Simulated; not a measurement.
CaMg: strain energy, fitted

CaMg, Pm-3m, a = 3.966 Å. The structure is a Materials Project entry; whether it is the stable form wasn't checked. The program: PBE, PAW, 420 eV, Γ-centred 10×10×10 mesh on 2 atoms, Gaussian smearing 0.10 eV; no spin polarisation. Series: uniaxial strain along c, with a, b and atoms relaxed; x is the strain in per cent. y is the free energy over the unstrained cell, V0 = 31.194 Å³/atom.

| x (%) | y (meV/atom) |
| --- | --- |
| -3.0 | 1.76 |
| -2.0 | ? |
| -1.0 | 0.17 |
| 0.0 | 0.00 |
| 1.0 | 0.16 |
| 2.0 | 0.63 |
| 3.0 | 1.47 |

**Question.** Fit y = c2 x² + c3 x³ to the other rows, turn c2 into a modulus, and predict the missing energy.

**Answer.** Least squares on the rows shown. y = 0.1783 x² − 0.005582 x³. In eV per unit strain² c2 is 1.783; this is Young's modulus along the axis (E = ½ Y V0 ε²): 2 × 1.783 × 160.2 / (31.194) = 18.3 GPa. Energies this small carry numerical noise of a few hundredths of a meV. With a term in x⁴ added, the coefficient of x² becomes 0.1603, 10 % less, which shows how far this figure hangs on the form. At x = -2.0 the fit asked for gives 0.76 meV/atom. The run gave 0.70 meV/atom, so the fit is 0.06 meV/atom too high, a small miss on the scale of the series.

Wall times with 2 atoms in the input, where recorded: PBE single point, 2.2 s; PBE cell relaxation (6 runs), 16 to 21 s each. They ran on one thread (processor not recorded). The times give a sense of scale, and aren't a controlled comparison. The program was a development build.
